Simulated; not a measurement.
# ZrO2 (Pca2_1): a series of runs

Aim: see how the results for ZrO2 move with the level of theory and the settings. Levels: PBEsol, RPBE. Tasks: band structure.

Program: an electronic-structure code. These are calculated values, not measurements. Logs are shortened: lines on timing, memory, paths and dates and some standing lists are left out, and cuts for length are marked.

## (1) The structure

It takes space group Pca2_1 (No. 29, orthorhombic). Conventional cell: a = 5.260 Å, b = 5.068 Å, c = 5.077 Å, α = 90.00°, β = 90.00°, γ = 90.00°. Zr (site symmetry 1) is surrounded by 7 O at 2.05 to 2.26 Å. O (site symmetry 1) is surrounded by 4 Zr at 2.11 to 2.26 Å. O (site symmetry 1) has 3 Zr at 2.05 to 2.15 Å as nearest neighbours.

Measurements of this composition are mostly on another form, of space group No. 14.

## (2) Band structure, PBEsol

input.yaml reads:

```yaml
crystal:
  lattice:
    - [5.26, 0.0, 0.0]
    - [0.0, 5.068, 0.0]
    - [0.0, 0.0, 5.077]
  atoms:
    - { symbol: Zr, position: [0.53, 0.733, 0.25] }
    - { symbol: Zr, position: [0.47, 0.267, 0.75] }
    - { symbol: Zr, position: [0.03, 0.267, 0.25] }
    - { symbol: Zr, position: [0.97, 0.733, 0.75] }
    - { symbol: O, position: [0.729, 0.463, 0.5] }
    - { symbol: O, position: [0.271, 0.537, 0.0] }
    - { symbol: O, position: [0.229, 0.537, 0.5] }
    - { symbol: O, position: [0.771, 0.463, 0.0] }
    - { symbol: O, position: [0.861, 0.932, 0.394] }
    - { symbol: O, position: [0.139, 0.068, 0.894] }
    - { symbol: O, position: [0.361, 0.068, 0.394] }
    - { symbol: O, position: [0.639, 0.932, 0.894] }
hamiltonian:
  xc: pbesol
  pseudopotentials: { kind: paw }
kpoints:
  mp_grid: { grid: [4, 4, 4] }
  band_path:
    path:
      - [[0.0, 0.0, 0.0], [0.0, 0.5, 0.0], [0.0, 0.5, 0.5], [0.0, 0.0, 0.5], [0.0, 0.0, 0.0], [0.5, 0.0, 0.0], [0.5, 0.5, 0.0], [0.5, 0.5, 0.5], [0.5, 0.0, 0.5], [0.5, 0.0, 0.0]]
      - [[0.0, 0.0, 0.5], [0.5, 0.0, 0.5]]
      - [[0.5, 0.5, 0.0], [0.0, 0.5, 0.0]]
      - [[0.0, 0.5, 0.5], [0.5, 0.5, 0.5]]
    npoints: 10
scf:
  occupations: { method: fermi_dirac, width: 0.05 }
  n_extra_bands: 30
output:
  forces: true
  stress: true
  eigenvalues: true
  fatbands: false
```

Potentials or basis: built-in PAW.

Launch:

```sh
$ dft run input.yaml --threads 4 --pin off --max-ram 11264MiB --backend cpu --events-out ev --progress --plain --runs-dir out
```

The program printed:

```text
Warning: RAYON_NUM_THREADS=4 ignored (pool sized by the plan → 4); use --threads N
scf.n_extra_bands = 30 over 48 filled bands (N_el = 96.0): the run solves 78 bands
Engine: dft, aarch64-unknown-linux-gnu
Pseudopotentials: kind: paw
Pseudopotential: Zr, paw, valence charge 12, recommended cutoff 420 eV (normal), Zr.paw
Pseudopotential: O, paw, valence charge 6, recommended cutoff 420 eV (normal), O.paw
Functional definition: PBEsol
  exchange = pbesol_x
  correlation = pbesol_c
Crystal: 12 atoms, lattice volume = 135.341 Å³
Basis set: ecut = 420 eV, 2629 PW (Γ), exchange–correlation on 72×72×72 points (8 copies of the dense FFT grid, shifted against one another)
Bands: 78, of which v1, the nominal top of the filled ones, is band 48 counted from 1 (47 counted from 0)
Symmetry: 4 space group operations
Space group: Pca21 (ITA 29), of the structure as read, at distance tolerance 5.1e-5 Å
k-points: 27 of 64 (time reversal used)
Non-local potential: Zr, projectors of the file, l = 0: 3, l = 1: 2, l = 2: 2, l = 3: 2
Non-local potential: O, projectors of the file, l = 0: 2, l = 1: 2, l = 2: 1
PAW form: soft (Blöchl's): semilocal exchange-correlation on the pseudo side does not see the compensation charge
PAW frozen core: Zr, regenerated for the run's functional, and the local potential with it (the file was generated under x = pbe(κ = 0.804, μ = 0.2195149727645171), c = pbe(β = 0.06672455060314922))
PAW frozen core: O, regenerated for the run's functional, and the local potential with it (the file was generated under x = pbe(κ = 0.804, μ = 0.2195149727645171), c = pbe(β = 0.06672455060314922))
PAW one-centre angular grid: Zr, 590 points (default); XC on 64 Gauss nodes
PAW one-centre angular grid: O, 110 points (default); XC on 64 Gauss nodes
Initial density: superposition of atomic densities (neutral atoms: chi_scale 0, normalization atom), corrected by the library's trained network
Initial wavefunctions: pseudopotential atomic-orbital guess
Functional: x = pbesol(κ = 0.804, μ = 0.12345679012345678), c = pbesol(β = 0.046)
SCF iter   1: F=—  HF=-21022.947847 eV  |F-HF|=—  |Δ(HF+E_count)|=         —  Δρ=1.82e-2  dr2=3.67e-1  ethr=1.77e-3  ⟨swp⟩=5.0  Hψ=8366  notcnv=0  defer=325
preconditioner: auto → Resta (q_TF=auto, 2.577 Å⁻¹)  ε∞=3.3  [insulator: Δε(μ)=3.656 eV  Ē_g=19.927 eV  σ=0.050 eV  W_gap=1.00  n_scr=32 (ndim 8)  ℏωp=29.9 eV  f_vac=0.004  D(μ)=0.00/eV (n_scr^D=0)  ε∞_Penn≈3.3]
SCF iter   2: F=—  HF=-21022.874151 eV  |F-HF|=—  |Δ(HF+E_count)|=   7.37e-2  Δρ=7.01e-3  dr2=6.69e-2  ethr=3.83e-4  ⟨swp⟩=2.0  Hψ=2577  notcnv=0  defer=625
SCF iter   3: F=—  HF=-21022.859862 eV  |F-HF|=—  |Δ(HF+E_count)|=   1.43e-2  Δρ=1.21e-3  dr2=2.09e-3  ethr=6.97e-5  ⟨swp⟩=2.0  Hψ=2455  notcnv=0  defer=636
SCF iter   4: F=—  HF=-21022.859414 eV  |F-HF|=—  |Δ(HF+E_count)|=   4.47e-4  Δρ=1.34e-4  dr2=1.33e-5  ethr=2.18e-6  ⟨swp⟩=2.1  Hψ=2150  notcnv=0  defer=636
SCF iter   5: F=—  HF=-21022.859294 eV  |F-HF|=—  |Δ(HF+E_count)|=   1.20e-4  Δρ=2.53e-5  dr2=9.36e-7  ethr=1.38e-8  ⟨swp⟩=2.0  Hψ=2742  notcnv=0  defer=636
SCF iter   6: F=-21022.859294 eV  HF=-21022.859294 eV  |F-HF|=3.58e-9  |Δ(HF+E_count)|=   1.24e-7  Δρ=6.27e-6  dr2=5.24e-8  ethr=1.04e-10  ⟨swp⟩=10.5  Hψ=11364  notcnv=0
SCF 1 converged in 6 iterations: F = -21022.859294 eV  dr2 = 5.24e-8
NSCF: frozen V_eff on 124 k-points
SCF converged after 6 iterations
Free energy (F): -21022.859294 eV
Harris-Foulkes:  -21022.859294 eV  (|F-HF|=3.58e-9)
Internal energy: -21022.859294 eV  (E = F + TS)
E sigma→0 (E₀):  -21022.859294 eV
Fermi energy:    13.030488 eV
--- Per-component energies (eV) ---
  E_band       = -305.738859
  E_kinetic    = 2744.755668
  E_local      = -4725.311244  (includes V_loc(G=0)·N_el)
  E_nonlocal   = 694.872602
  E_hartree    = 1553.092576
  E_xc         = -1233.783708
  E_vxc        = -1521.288980  (∫ρ·V_xc dr)
  E_paw        = -12814.175575  (= ΣΔE_a)
  E_vpaw       = -604.971212  (= ΣTr[D̂ρ^β])
  E_aug_tail   = 0.019790  (compensation charges beyond the density's cutoff)
  E_ewald      = -7243.274588
  E_core_change = 0.945185  (= ΣΔE_core)
  E_smearing   = -0.000000  (= −TS)
  E_closure    = -0.000000  (closes the sum)
  Σ components = -21022.859294   (vs F -21022.859294, Δ=0.00e0)
--- Forces (eV/Å), atoms counted from 1 ---
  atom   1  Zr     0.05128960     0.15155991     0.14270615
  atom   2  Zr    -0.05128960    -0.15155991     0.14270615
  atom   3  Zr     0.05128960    -0.15155991     0.14270615
  atom   4  Zr    -0.05128960     0.15155991     0.14270615
  atom   5  O      0.06302237     0.05271114    -0.12972987
  atom   6  O     -0.06302237    -0.05271114    -0.12972987
  atom   7  O      0.06302237    -0.05271114    -0.12972987
  atom   8  O     -0.06302237     0.05271114    -0.12972987
  atom   9  O      0.16811186     0.10946682    -0.01296621
  atom  10  O     -0.16811186    -0.10946682    -0.01296621
  atom  11  O      0.16811186    -0.10946682    -0.01296621
  atom  12  O     -0.16811186     0.10946682    -0.01296621
  max |Σ_I F_I| component: 4.03e-5 eV/Å
--- Stress (GPa, compression-positive) ---
       -0.480082       0.000000       0.000000
        0.000000      -1.716524       0.000000
        0.000000       0.000000      -0.600438
  P = ⅓ Tr σ = -0.9323 GPa (-9.323 kbar)
--- Band table (eV; the first three rows and the last of 27) ---
  k-point 0: bands = ["-36.3240", "-36.2604", "-36.2591", "-36.2552", "-14.9989", "-14.9918", "-14.9755", "-14.5439", "-14.4685", "-14.4504", "-14.4315", "-14.4099", "-14.3845", "-14.2565", "-14.2374", "-14.2245", "-6.5624", "-5.4306", "-5.2931", "-5.2782", "-4.4852", "-4.4770", "-4.4363", "-4.2413", "5.8234", "5.9453", "6.0680", "6.4425", "6.6341", "6.6750", "8.1204", "8.1251", "8.2172", "8.3331", "8.6441", "8.7706", "9.0956", "9.1099", "9.2333", "9.5913", "9.7495", "9.9073", "10.0328", "10.1969", "10.3546", "10.8501", "11.0107", "11.1500", "15.4917", "15.5168", "15.7344", "16.0503", "16.0803", "16.2863", "16.5413", "16.8228", "17.0457", "17.3126", "17.4605", "17.5996", "17.7896", "17.7933", "18.4520", "18.8278", "19.1271", "19.7946", "20.4786", "20.4803", "20.5932", "23.3422", "24.1483", "24.1669", "24.3273", "24.6002", "25.0138", "25.5979", "25.6510", "25.7218"]
  k-point 1: bands = ["-36.3139", "-36.2653", "-36.2602", "-36.2593", "-14.9245", "-14.9215", "-14.9134", "-14.6273", "-14.5075", "-14.4538", "-14.4487", "-14.4207", "-14.3561", "-14.3127", "-14.2812", "-14.2612", "-6.2872", "-5.3937", "-5.2964", "-5.2459", "-4.6632", "-4.4810", "-4.4482", "-4.3574", "5.9671", "6.1038", "6.3965", "6.5783", "6.7828", "7.2175", "7.7100", "7.7452", "8.0224", "8.3264", "8.3475", "8.8477", "8.9136", "8.9714", "9.1592", "9.4820", "9.6375", "9.8668", "10.0636", "10.2662", "10.3576", "10.7991", "10.9291", "11.0150", "15.2515", "15.5000", "15.6008", "15.8891", "16.3067", "16.4347", "16.5329", "16.5673", "17.3391", "17.6474", "17.6482", "17.6910", "17.9251", "18.1069", "18.7456", "18.8130", "19.2028", "19.9121", "20.2800", "20.3105", "20.4002", "22.2759", "23.2597", "24.0282", "24.7252", "24.8947", "24.9435", "25.4177", "25.9767", "26.5856"]
  k-point 2: bands = ["-36.2896", "-36.2896", "-36.2597", "-36.2597", "-14.7903", "-14.7903", "-14.7826", "-14.7826", "-14.5961", "-14.5961", "-14.4305", "-14.4305", "-14.3311", "-14.3311", "-14.3108", "-14.3108", "-5.6525", "-5.6525", "-5.3275", "-5.3275", "-4.6216", "-4.6216", "-4.4693", "-4.4693", "6.2488", "6.2488", "7.0891", "7.0891", "7.0978", "7.0978", "7.4453", "7.4453", "7.7073", "7.7073", "8.6680", "8.6680", "8.6957", "8.6957", "9.1936", "9.1936", "9.4743", "9.4743", "10.2592", "10.2592", "10.7568", "10.7568", "10.8801", "10.8801", "15.1411", "15.1411", "15.6338", "15.6338", "16.5426", "16.5426", "16.6054", "16.6054", "17.6262", "17.6262", "17.7555", "17.7555", "18.1359", "18.1359", "19.2332", "19.2332", "19.9242", "19.9242", "20.0228", "20.0228", "20.3878", "20.3878", "23.5170", "23.5170", "25.0352", "25.0352", "25.0779", "25.0779", "26.8103", "26.8103"]
  k-point 26: bands = ["-36.2745", "-36.2745", "-36.2745", "-36.2745", "-14.9672", "-14.9672", "-14.9672", "-14.9672", "-14.3430", "-14.3430", "-14.3430", "-14.3430", "-14.2946", "-14.2946", "-14.2946", "-14.2946", "-5.6691", "-5.6691", "-5.6691", "-5.6691", "-4.3756", "-4.3756", "-4.3756", "-4.3756", "6.9839", "6.9839", "6.9839", "6.9839", "7.2011", "7.2011", "7.2011", "7.2011", "8.3864", "8.3864", "8.3864", "8.3864", "9.0659", "9.0659", "9.0659", "9.0659", "9.6734", "9.6734", "9.6734", "9.6734", "10.2988", "10.2988", "10.2988", "10.2988", "15.1633", "15.1633", "15.1633", "15.1633", "16.1974", "16.1974", "16.1974", "16.1974", "17.2431", "17.2431", "17.2431", "17.2431", "18.9771", "18.9771", "18.9771", "18.9771", "20.3517", "20.3517", "20.3517", "20.3517", "22.0670", "22.0670", "22.0670", "22.0670", "24.5129", "24.5129", "24.5129", "24.5129", "28.3894", "28.3894"]
```

Wall time 38 s (4 threads of Arm Neoverse V1, shared host); peak memory 0.93 GiB.

Results:

```yaml
Free_energy: -21022.8593 eV
Pressure: -0.9 GPa
Largest_force: 0.214 eV/Å
Band_gap_on_the_k_mesh: 3.82 eV, indirect (least direct gap 3.95 eV)
Band_gap_along_the_path: 3.82 eV, indirect (least direct gap 3.94 eV)
```

Forces on the atoms (eV/Å):
```
Zr   0.051  0.152  0.143
Zr  -0.051 -0.152  0.143
Zr   0.051 -0.152  0.143
Zr  -0.051  0.152  0.143
O    0.063  0.053 -0.130
O   -0.063 -0.053 -0.130
O    0.063 -0.053 -0.130
O   -0.063  0.053 -0.130
O    0.168  0.109 -0.013
O   -0.168 -0.109 -0.013
O    0.168 -0.109 -0.013
O   -0.168  0.109 -0.013
```

Stress tensor (GPa, compression positive):
```
-0.48  0.00  0.00
 0.00 -1.72  0.00
 0.00  0.00 -0.60
```

Levels at the corners of the path, in eV from the valence-band top:
```csv
point,band 44,band 45,band 46,band 47,band 48,band 49,band 50,band 51,band 52,band 53
Γ,-0.95,-0.80,-0.30,-0.14,0.00,4.34,4.37,4.58,4.90,4.93
X,-0.85,-0.76,-0.42,-0.19,-0.13,3.82,4.26,4.38,4.87,5.00
S,-1.49,-0.96,-0.96,-0.39,-0.39,3.91,3.91,4.21,4.21,5.22
Y,-0.89,-0.39,-0.39,-0.27,-0.27,3.99,3.99,4.48,4.48,5.39
Γ,-0.95,-0.80,-0.30,-0.14,0.00,4.34,4.37,4.58,4.90,4.93
Z,-0.82,-0.69,-0.69,-0.45,-0.45,4.51,4.51,4.89,4.89,5.03
U,-1.01,-0.76,-0.76,-0.50,-0.50,4.15,4.15,4.41,4.41,4.92
R,-1.48,-0.85,-0.85,-0.85,-0.85,4.01,4.01,4.01,4.01,5.05
T,-1.39,-0.73,-0.73,-0.73,-0.73,4.46,4.46,4.46,4.46,5.39
Z,-0.82,-0.69,-0.69,-0.45,-0.45,4.51,4.51,4.89,4.89,5.03
Y,-0.89,-0.39,-0.39,-0.27,-0.27,3.99,3.99,4.48,4.48,5.39
T,-1.39,-0.73,-0.73,-0.73,-0.73,4.46,4.46,4.46,4.46,5.39
U,-1.01,-0.76,-0.76,-0.50,-0.50,4.15,4.15,4.41,4.41,4.92
X,-0.85,-0.76,-0.42,-0.19,-0.13,3.82,4.26,4.38,4.87,5.00
S,-1.49,-0.96,-0.96,-0.39,-0.39,3.91,3.91,4.21,4.21,5.22
R,-1.48,-0.85,-0.85,-0.85,-0.85,4.01,4.01,4.01,4.01,5.05
```

Caveat: the pressure holds a Pulay correction of +0.7 GPa for the finite cutoff; the PAW data sets come from PBE, with cores solved anew for the run's functional, which leaves a small shift of forces and pressure.

## (3) Band structure, RPBE

input.yaml, as its differences from that of step 2:

```diff
@@ -19,3 +19,3 @@
 hamiltonian:
-  xc: pbesol
+  xc: rpbe
   pseudopotentials: { kind: paw }
```

Potentials or basis: built-in PAW.

Launch:

```sh
$ dft run input.yaml --threads 4 --pin off --max-ram 11264MiB --backend cpu --events-out ev --progress --plain --runs-dir out
```

Run time: 38 s. Hardware: 4 threads of Arm Neoverse V1, shared host; peak memory 0.94 GiB.

Results (log left out):

```
Free energy             : -21336.4007 eV
Pressure                : 10.7 GPa
Largest force           : 0.250 eV/Å
Band gap on the k mesh  : 3.92 eV, indirect (least direct gap 4.05 eV)
Band gap along the path : 3.92 eV, indirect (least direct gap 4.04 eV)
```

Forces in eV/Å, atoms in the order of the input:
```
Zr  -0.011  0.189  0.162
Zr   0.011 -0.189  0.162
Zr  -0.011 -0.189  0.162
Zr   0.011  0.189  0.162
O    0.076 -0.023 -0.116
O   -0.076  0.023 -0.116
O    0.076  0.023 -0.116
O   -0.076 -0.023 -0.116
O    0.208  0.131 -0.046
O   -0.208 -0.131 -0.046
O    0.208 -0.131 -0.046
O   -0.208  0.131 -0.046
```

Stress tensor (GPa, compression positive):
```
11.27  0.00  0.00
 0.00  9.88  0.00
 0.00  0.00 10.93
```

Levels at the corners of the path, in eV from the valence-band top:
```
point  band 45  band 46  band 47  band 48  band 49  band 50  band 51  band 52
    Γ    -0.79    -0.30    -0.14     0.00     4.43     4.49     4.68     4.97
    X    -0.76    -0.42    -0.18    -0.13     3.92     4.36     4.48     4.95
    S    -0.95    -0.95    -0.38    -0.38     4.03     4.03     4.32     4.32
    Y    -0.39    -0.39    -0.26    -0.26     4.11     4.11     4.57     4.57
    Γ    -0.79    -0.30    -0.14     0.00     4.43     4.49     4.68     4.97
    Z    -0.68    -0.68    -0.44    -0.44     4.60     4.60     4.96     4.96
    U    -0.75    -0.75    -0.50    -0.50     4.27     4.27     4.51     4.51
    R    -0.83    -0.83    -0.83    -0.83     4.14     4.14     4.14     4.14
    T    -0.72    -0.72    -0.72    -0.72     4.56     4.56     4.56     4.56
    Z    -0.68    -0.68    -0.44    -0.44     4.60     4.60     4.96     4.96
    Y    -0.39    -0.39    -0.26    -0.26     4.11     4.11     4.57     4.57
    T    -0.72    -0.72    -0.72    -0.72     4.56     4.56     4.56     4.56
    U    -0.75    -0.75    -0.50    -0.50     4.27     4.27     4.51     4.51
    X    -0.76    -0.42    -0.18    -0.13     3.92     4.36     4.48     4.95
    S    -0.95    -0.95    -0.38    -0.38     4.03     4.03     4.32     4.32
    R    -0.83    -0.83    -0.83    -0.83     4.14     4.14     4.14     4.14
```

Caveat: the pressure holds a Pulay correction of +0.6 GPa for the finite cutoff; the PAW data sets come from PBE, with cores solved anew for the run's functional, which leaves a small shift of forces and pressure.
